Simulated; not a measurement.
Compressing Cs$_{2}$TaCl$_{6}$: a fit and a missing row

Cs$_{2}$TaCl$_{6}$, Fm-3m, a = 10.634 Å. The structure is a COD entry; whether it is the stable form wasn't checked. The program: PBE, PAW, 420 eV, Γ-centred 6×6×6 mesh on 9 atoms, Gaussian smearing 0.10 eV; no spin polarisation. Shape and atoms are relaxed at each volume; pressure is positive in compression.

| V (Å³/atom) | P (GPa) |
| --- | --- |
| 29.396 | ? |
| 30.398 | 1.11 |
| 31.400 | 0.67 |
| 32.402 | 0.32 |
| 33.405 | 0.03 |
| 34.407 | -0.20 |
| 35.409 | -0.39 |
| 36.745 | -0.57 |

Take V0 = 33.405 Å³/atom, count pressures from its P0 = 0.03 GPa, fit the third-order Birch–Murnaghan form to the other rows, and predict the missing pressure.

With the Eulerian strain f = ½[(V0/V)^(2/3) − 1] and y = (P − P0)/[3f(1 + 2f)^(5/2)], the form is the line y = B0 + 1.5 B0 (B0′ − 4) f. Rows (f, y): 0.03245, 9.48; 0.02106, 9.14; 0.01027, 8.95; -0.00976, 8.25; -0.01905, 8.10; -0.03078, 7.62. Means f = 0.0006983, y = 8.5900; Σ(Δf)² = 0.003005, ΣΔfΔy = 0.08667; the slope is their ratio. y = 8.570 + 28.85 f GPa, so B0 = 8.6 GPa and B0′ = 4 + 2 × (28.85)/(3 × 8.570) = 6.24. At V = 29.396, f = 0.04448, y = 9.853 and P = 1.66 GPa. The run gave 1.66 GPa, the same to the digits shown.

Spin polarisation was left out, and a magnetic state may lie lower. Spin–orbit coupling is left out, which can shift energies with elements as heavy as these.

Cost: 8 runs of about 8.3 core-minutes in all, on Arm Neoverse V1 (shared hosts).